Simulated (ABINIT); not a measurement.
Runs of ABINIT 10.8.3 (patched build) on PtS. It takes space group P4_2/mmc (No. 131, tetragonal). Conventional cell: a = 3.494 Å, b = 3.494 Å, c = 6.116 Å, α = 90.00°, β = 90.00°, γ = 90.00°. Around Pt (site symmetry mmm) lie 4 S at 2.32 Å. S (site symmetry -4m2) is surrounded by 4 Pt at 2.32 Å. The cell comes from a database or a generator and needn't be the stable form of this composition.

```csv
task,level,potentials or basis,cell,cutoff (eV),fine-grid cutoff,cell freedom (optcell),cutoff smearing ecutsm (Ha),optimiser (ionmov),force stop (Ha/bohr),gap on the mesh (eV),pressure (GPa)
band structure,r2SCAN,JTH PAW PBE v2.0,as given,653,1251.72 eV,-,-,-,-,(a),0.7
band structure,PBE,JTH PAW PBE v2.0,as given,544,1088.46 eV,-,-,-,-,0.33,(c)
band structure,PBEsol,JTH PAW PBE v2.0,as given,544,1088.46 eV,-,-,-,-,0.29,-1.8
band structure,LDA,JTH PAW LDA v2.0,as given,544,1088.46 eV,-,-,-,-,0.26,(b)
relaxation of cell and atoms,LDA,JTH PAW LDA v2.0,relaxed,544,1088.46 eV,2,0.5,2,0.0002,0.40,0.0
```

Alike in all rows: no spin polarisation; k mesh 8 × 8 × 5; smearing fermi-dirac 0.05 eV.

Fill in the values left out.

(a) 0.64; (b) -5.5; (c) 3.6.

Caveats: spin-orbit coupling is left out, which moves the levels of the heavy elements; the atomic spheres overlap; the PAW data sets were made with another functional, which shifts forces and pressure a little (some runs); an odd mesh through Γ misses points on the zone boundary, where band edges often lie (some runs).

A k mesh can miss the band edges, and the runs leave out spin-orbit coupling on Pt.

Wall times with 4 atoms in the input: LDA band structure, 2.1 min; PBE band structure, 2.1 min; PBEsol band structure, 2.3 min; r2SCAN band structure, 7.7 min; LDA cell relaxation, 11 min. They ran on one thread of Arm Neoverse V1 or Intel Xeon 6975P-C (Granite Rapids). Launch command: `abinit run.abi > log 2>&1`. This isn't a like-for-like benchmark. The hosts were shared with other jobs.
